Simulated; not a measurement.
**CuH: axial (c/a) deformation path**

Method: DFT PBEsol, scalar-relativistic, plane waves, PAW. The runs took a 420 eV cutoff, a Γ-centred 15×15×8 mesh and Gaussian smearing (0.05 eV). No spin polarisation. Energies are free energies at this smearing, counted from the undisturbed cell; pressure is positive in compression.

Zero of the scan (as given, not relaxed at this level; it stands at -8.8 GPa, and it needn't be the usual structure):

```xyz
4
Lattice="2.8930 0.0000 0.0000 -1.4465 2.5054 0.0000 0.0000 0.0000 4.6140" Properties=species:S:1:pos:R:3 pbc="T T T"
Cu    0.0000    1.6703    0.0000
Cu    1.4465    0.8351    2.3070
H     0.0000    1.6703    1.7764
H     1.4465    0.8351    4.0834
```

At fixed volume and fractional coordinates, lengths along (0.000, 0.000, 1.000) are scaled against those across it; ρ is that ratio over its starting value. At -9 GPa the given cell is far from its own equilibrium, so these figures belong to a strongly strained crystal.

```csv
ρ,ΔE (meV/atom)
0.850,34.3
0.920,7.3
1.000,0.0
1.200,30.5
```

(1) Predict the gap on the mesh (eV) at each point.

Results:

(1)
| ρ | gap on the mesh (eV) |
| --- | --- |
| 0.850 | 0.00 |
| 0.920 | 0.35 |
| 1.000 | 0.52 |
| 1.200 | 0.00 |
Where the gap reads zero the k-mesh, chosen for the insulator, is on the coarse side.

Cost: 4 of the runs behind this (PBEsol single point; inputs of 4 atoms) needed 7.3 to 10 s of wall time each, on one thread (processor not recorded). Launch command: `dft run input.yaml --threads 1 --pin off --max-ram 1228MiB --backend cpu --events-out ev --progress --plain --runs-dir out`. The program was a development build.
